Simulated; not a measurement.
# TiAu under changes of volume

One of the cells (16.840 Å³/atom); the others are scaled copies at fixed shape and fractional positions:

```
Au Ti
1.0
     3.32226    0.00000    0.00000
     0.00000    3.32226    0.00000
     0.00000    0.00000    6.10292
Au Ti
2 2
Direct
  0.50000 0.00000 0.63966
  0.00000 0.50000 0.36034
  0.50000 0.00000 0.13550
  0.00000 0.50000 0.86450
```

Measurements of this composition are mostly on another form, of space group No. 51.

| Property | Result |
| --- | --- |
| Program | unnamed code |
| Functional | PBEsol |
| Potentials or basis | all-electron LAPW, scalar-relativistic |
| Cutoff | 263 eV (chosen from the basis error) |
| Basis error allowed | 0.001 eV/atom |
| k mesh | 8 × 8 × 5 |
| Occupations | fermi-dirac, width 0.05 eV |
| Spin | no spin polarisation |

| volume (Å³/atom) | energy over the lowest point (meV/atom) | pressure (GPa) | largest force (eV/Å) |
| --- | --- | --- | --- |
| 15.830 | 12.19 | 6.8 | 0.158 |
| 16.167 | ? | ? | ? |
| 16.503 | 0.00 | -0.6 | 0.037 |
| 16.840 | 4.71 | -3.7 | 0.022 |
| 17.177 | 15.56 | -6.5 | 0.066 |
| 17.514 | 31.84 | -8.9 | 0.105 |
| 17.851 | 52.94 | -11.1 | 0.137 |

**Question.** What does the run at 16.167 Å³/atom give?

**Answer.** Energy over the lowest point 2.20 meV/atom; pressure 2.8 GPa; largest force 0.090 eV/Å.

Worked out: A Birch-Murnaghan fit of order 3 (a polynomial in V^(-2/3)) to the other rows has its minimum at 16.44 Å³/atom with B0 = V·E''(V) = 164 GPa and B' = 4.9 at fixed shape and positions, which overstates the stiffness. It gives 2.19 meV/atom at 16.167 Å³/atom, against the run's 2.20, and -dE/dV = 2.8 GPa, against 2.8.

Energies are extrapolated to zero smearing.

Timing: 7 timed runs behind this (PBEsol single point; inputs of 4 atoms) took 25 to 26 s of wall time each (median 25 s), on 2 threads of AMD EPYC 7R43 (Zen 3). Launch command: `dft run input.yaml --threads 2 --pin off --max-ram 8192MiB --backend cpu --events-out ev --progress --plain --runs-dir out`. The hosts were shared with other jobs. The program was a development build.
